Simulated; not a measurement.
Born–Oppenheimer molecular dynamics of a 24-atom InP₃ cell at 23.29 Å³/atom, computed with an electronic-structure code: Langevin thermostat at 2400 K, 111 steps of 3.0 fs, friction 0.005 1/fs. The run is short and the cell small, so it isn't an equilibrium average.

```yaml
crystal:
  lattice:
    - [8.323797, -0.017399, -0.049577]
    - [-0.017399, 8.147874, 0.036224]
    - [-0.049577, 0.036224, 8.242302]
  atoms:
    - { symbol: In, position: [0.0721449458, 0.7741748129, 0.5914314255] }
    - { symbol: In, position: [0.2226709998, 0.2721894946, 0.1636591924] }
    - { symbol: In, position: [0.9398504615, 0.4759960067, 0.4059354687] }
    - { symbol: In, position: [0.5706745477, 0.4615864274, 0.4547628731] }
    - { symbol: In, position: [0.8254266767, 0.152527054, 0.2447798676] }
    - { symbol: In, position: [0.3229356508, 0.9218927458, 0.9545141491] }
    - { symbol: P, position: [0.4122740132, 0.2209536842, 0.6650177247] }
    - { symbol: P, position: [0.5777591479, 0.9742903241, 0.2914013639] }
    - { symbol: P, position: [0.9761765098, 0.4726643299, 0.0705781692] }
    - { symbol: P, position: [0.160007511, 0.1523875749, 0.7693560188] }
    - { symbol: P, position: [0.6084107054, 0.2603806652, 0.9435402763] }
    - { symbol: P, position: [0.24597668, 0.6538681815, 0.1598937571] }
    - { symbol: P, position: [0.0479781402, 0.8723560508, 0.1907641608] }
    - { symbol: P, position: [0.9015645711, 0.9692750527, 0.7931836277] }
    - { symbol: P, position: [0.7812240626, 0.7899895159, 0.576598122] }
    - { symbol: P, position: [0.5182665296, 0.2079544132, 0.163241873] }
    - { symbol: P, position: [0.2085450056, 0.3321958845, 0.5145074776] }
    - { symbol: P, position: [0.0711537813, 0.5897015701, 0.8564974105] }
    - { symbol: P, position: [0.6264465969, 0.1333030163, 0.5317739907] }
    - { symbol: P, position: [0.3566770687, 0.8729410676, 0.6438882134] }
    - { symbol: P, position: [0.5929744219, 0.7786278424, 0.9349346024] }
    - { symbol: P, position: [0.81383928, 0.5519076605, 0.7452512687] }
    - { symbol: P, position: [0.6455859874, 0.9722472675, 0.7862249893] }
    - { symbol: P, position: [0.4520505857, 0.6650131494, 0.72136703] }
  symmetry: { detect: false }
basis:
  ecutwfc: 420
  xc_grid: 1
kpoints:
  mp_grid: { grid: [1, 1, 1], shift: [0.25, 0.25, 0.25] }
hamiltonian:
  xc: pbe
scf:
  occupations: { method: fermi_dirac, width: 0.2068 }
  lower_state_search: "off"
  convergence: { dr2_threshold: 1.0e-05 }
output:
  forces: true
  stress: true
md:
  timestep: 3.0
  n_steps: 111
  ensemble: nvt_langevin
  friction: 0.005
  temperature: 2400.0
  initial_velocities: maxwell_boltzmann
  seed: 44472
```

```bash
dft run input.yaml --threads 2 --pin off --max-ram 5120MiB --backend cpu --events-out ev --progress --plain --runs-dir out
```

The calculation used an electronic-structure code, DFT PBE, scalar-relativistic, plane waves, PAW.

5 frames, positions in Å (not wrapped into the cell) and forces in eV/Å:

```xyz
24
Lattice="8.324 -0.017 -0.050 -0.017 8.148 0.036 -0.050 0.036 8.242" Properties=species:S:1:pos:R:3:forces:R:3 pbc="T T T" time_fs=0.0 temperature_K=2300 free_energy_over_first_frame_eV=0.000
In    0.558    6.328    4.899    1.600    0.310   -1.490
In    1.841    2.220    1.348   -1.070   -0.340    0.410
In    7.795    3.877    3.316   -0.540    0.370    0.240
In    4.720    3.767    3.737   -0.180    0.790   -0.180
In    6.856    1.237    1.982    1.850    0.160   -0.450
In    2.625    7.540    7.885   -1.410    0.100    1.540
P     3.395    1.817    5.469   -0.820    0.540   -0.100
P     4.778    7.939    2.408   -0.490   -0.030    0.990
P     8.114    3.837    0.550    1.140    0.550    0.200
P     1.291    1.267    6.339   -0.300    0.590   -0.590
P     5.013    2.145    7.756    1.210   -0.380   -2.180
P     2.028    5.329    1.329   -1.730    1.190   -0.240
P     0.375    7.114    1.602    1.290   -0.940    0.300
P     7.448    7.911    6.528    1.150    0.120    0.500
P     6.460    6.444    4.742   -1.130   -0.400    0.780
P     4.302    1.691    1.327   -1.290   -0.220    1.440
P     1.705    2.722    4.242    0.670   -0.710    0.320
P     0.540    4.835    7.077   -0.820   -0.750    0.190
P     5.186    1.095    4.357   -0.420   -0.530   -0.420
P     2.922    7.130    5.321   -1.110    2.400   -1.910
P     4.876    6.368    7.705    0.200   -2.770    1.420
P     6.728    4.510    6.122    0.320    0.720   -0.650
P     5.318    7.939    6.484    0.650    2.330   -1.580
P     3.715    5.437    5.947    1.230   -3.120    1.490
24
Lattice="8.324 -0.017 -0.050 -0.017 8.148 0.036 -0.050 0.036 8.242" Properties=species:S:1:pos:R:3:forces:R:3 pbc="T T T" time_fs=84.0 temperature_K=2624 free_energy_over_first_frame_eV=-1.913
In    0.455    6.764    4.552   -0.020   -0.820    2.590
In    1.814    1.985    1.687    0.720   -0.720   -2.640
In    8.161    3.994    3.304   -1.180    0.640    1.170
In    4.292    3.970    3.094   -0.120   -0.390    0.320
In    7.080    1.380    2.173   -1.680    0.510   -0.480
In    2.389    7.183    7.988    0.190    0.190   -0.100
P     2.924    1.327    5.718   -0.730    0.360   -0.800
P     4.388    7.592    3.232   -0.330    0.770    0.150
P     8.887    4.327    0.819   -1.450   -1.630   -2.480
P     0.661    1.977    7.006    1.400    0.740   -0.600
P     5.698    1.879    7.674    2.430   -1.150   -0.800
P     1.492    5.828    1.802    1.490    2.650    1.680
P     0.512    7.846    2.494    0.940   -0.650   -2.630
P     8.062    8.295    6.840   -0.930   -1.940   -0.570
P     5.462    5.982    4.534    0.850   -0.410    0.300
P     4.315    2.465    0.717   -1.110    1.260    0.880
P     1.647    2.328    4.018    0.870   -0.070    2.840
P     0.262    4.859    6.888   -0.770   -0.620    0.330
P     5.266    1.355    4.133   -0.070   -1.530    0.450
P     3.128    7.098    5.243   -1.000    1.950   -0.480
P     4.845    4.554    8.013   -0.700    0.850   -0.840
P     6.286    4.043    6.375    0.280   -0.460    0.460
P     5.974    7.820    5.809    0.030    1.120    0.620
P     3.703    5.083    5.847    0.910   -0.660    0.630
24
Lattice="8.324 -0.017 -0.050 -0.017 8.148 0.036 -0.050 0.036 8.242" Properties=species:S:1:pos:R:3:forces:R:3 pbc="T T T" time_fs=168.0 temperature_K=1869 free_energy_over_first_frame_eV=-0.360
In    0.114    6.945    4.641    0.200    0.660   -1.240
In    1.843    2.164    1.683   -0.230   -1.090   -0.250
In    7.772    4.379    3.719   -0.860   -1.480   -1.580
In    4.024    4.293    2.642    3.940   -0.060    0.310
In    6.822    1.706    2.082   -0.230    0.400    0.980
In    2.137    6.986    8.044    0.640   -0.040    0.020
P     2.648    1.851    6.583    2.450    0.140   -0.700
P     4.224    7.452    3.645   -0.810    1.260   -0.270
P     9.198    4.528    0.712   -0.460   -0.410    0.190
P     0.704    2.042    7.064   -0.090    2.620    0.220
P     6.945    1.275    7.802   -3.040   -0.150   -0.570
P     1.828    4.974    2.662   -2.470    2.590    0.230
P     0.657    7.761    1.578   -0.100    0.710    1.450
P     8.364    8.314    6.691   -0.970   -2.600    0.030
P     5.639    6.020    4.047    0.430   -0.920    0.400
P     4.209    2.827    0.573    0.350    0.160   -1.060
P     2.176    3.482    4.367   -0.160   -2.060   -0.300
P    -0.128    3.877    6.188   -0.860    0.720    0.810
P     5.076    1.236    4.465    0.240   -1.260    0.980
P     2.563    6.528    5.562    0.230    1.630   -0.570
P     4.143    4.883    7.339    3.400    0.000    3.120
P     6.024    3.521    6.761    0.100   -0.820   -0.150
P     5.519    8.075    6.587    0.410    1.460   -0.940
P     2.514    4.546    6.225   -2.110   -1.470   -1.100
24
Lattice="8.324 -0.017 -0.050 -0.017 8.148 0.036 -0.050 0.036 8.242" Properties=species:S:1:pos:R:3:forces:R:3 pbc="T T T" time_fs=249.0 temperature_K=2424 free_energy_over_first_frame_eV=-1.288
In   -0.418    7.501    4.566    0.520    0.020   -0.190
In    2.205    2.017    1.878   -0.620   -0.420   -0.460
In    7.367    4.226    3.485    0.140    0.550   -1.110
In    4.690    4.679    2.843   -1.760   -0.340   -0.250
In    6.376    1.971    2.401   -0.400   -1.920   -0.730
In    2.182    6.738    8.455   -0.290   -0.630    0.560
P     3.354    1.314    7.390   -1.240    2.820    0.720
P     4.269    8.118    3.374   -0.840    3.000   -0.810
P     8.623    4.407    1.265    1.050    0.030    0.370
P     1.194    2.149    7.399    0.300    0.850   -0.550
P     6.876    1.271    7.663   -2.070    1.440    0.570
P     1.543    5.160    3.161    0.450   -0.250   -0.740
P     0.131    8.020    1.580    0.330    0.430    0.110
P     8.593    8.397    7.322    0.650   -2.240   -0.500
P     5.269    6.689    4.368    1.240   -1.600    1.680
P     4.675    3.142    0.538   -0.590    0.300   -0.600
P     2.151    3.241    4.186   -0.210    0.950    0.560
P    -0.419    4.099    5.782    0.230   -0.120    2.210
P     4.916    1.100    5.251   -0.090   -0.390   -0.620
P     2.780    6.461    5.639    0.030   -0.540    0.780
P     4.496    5.393    7.568   -0.530   -0.920   -0.220
P     5.824    3.692    6.802    0.540    0.180    0.440
P     4.572    7.904    7.234    2.400   -1.450   -1.000
P     1.712    4.553    6.304    0.750    0.250   -0.230
24
Lattice="8.324 -0.017 -0.050 -0.017 8.148 0.036 -0.050 0.036 8.242" Properties=species:S:1:pos:R:3:forces:R:3 pbc="T T T" time_fs=333.0 temperature_K=1979 free_energy_over_first_frame_eV=-1.359
In   -0.241    8.030    4.415    0.110   -0.770    1.060
In    2.055    1.817    1.973   -0.100    0.940   -0.920
In    7.208    4.097    3.323    1.330    0.090    0.060
In    4.507    4.809    3.291    0.090    1.450    1.250
In    6.258    1.538    2.031   -3.310    1.740    0.530
In    2.193    6.161    8.937    0.240    0.520   -0.890
P     3.242    1.218    7.884    0.490    0.070   -0.090
P     3.997    9.587    3.306    1.410   -0.200   -4.920
P     9.065    3.859    1.064   -0.120    0.920    0.640
P     1.359    1.951    7.180    0.560    0.570   -0.250
P     6.514    1.703    7.773   -0.530   -0.140   -1.680
P     1.631    5.287    3.078   -1.100   -0.120    0.260
P    -0.061    8.719    1.931    2.390   -2.770   -0.530
P     8.444    8.502    7.798   -1.220   -0.200   -0.050
P     5.128    7.130    5.066   -0.920    1.190    1.290
P     4.730    3.848    1.117   -0.070   -0.460   -2.400
P     2.521    3.587    4.112   -1.750   -0.060    1.320
P    -0.871    4.980    6.063    1.660    0.180   -0.270
P     4.257    1.230    5.115    0.920   -1.820    5.280
P     2.965    6.154    5.641    1.030   -0.140    0.270
P     4.442    5.224    7.480    0.610    0.150   -0.100
P     5.934    3.545    6.344   -1.290   -1.000    0.820
P     5.601    7.339    7.294   -0.420   -0.850   -0.310
P     1.167    3.979    6.279   -0.010    0.700   -0.380
```

Over the second half the temperature averages 2215 K and the pressure (kinetic part included, positive in compression) 3.6 GPa. Mean square displacements at the end: In 1.49 Å², P 2.54 Å² (from the start of this run, the atoms' common shift taken off).

One k point is coarse for so small a cell, so forces and above all the pressure are rough.

The run took 8.8 min on 2 threads of Intel(R) Xeon(R) Processor @ 2.70GHz, with other jobs on the host, peak memory 0.76 GiB.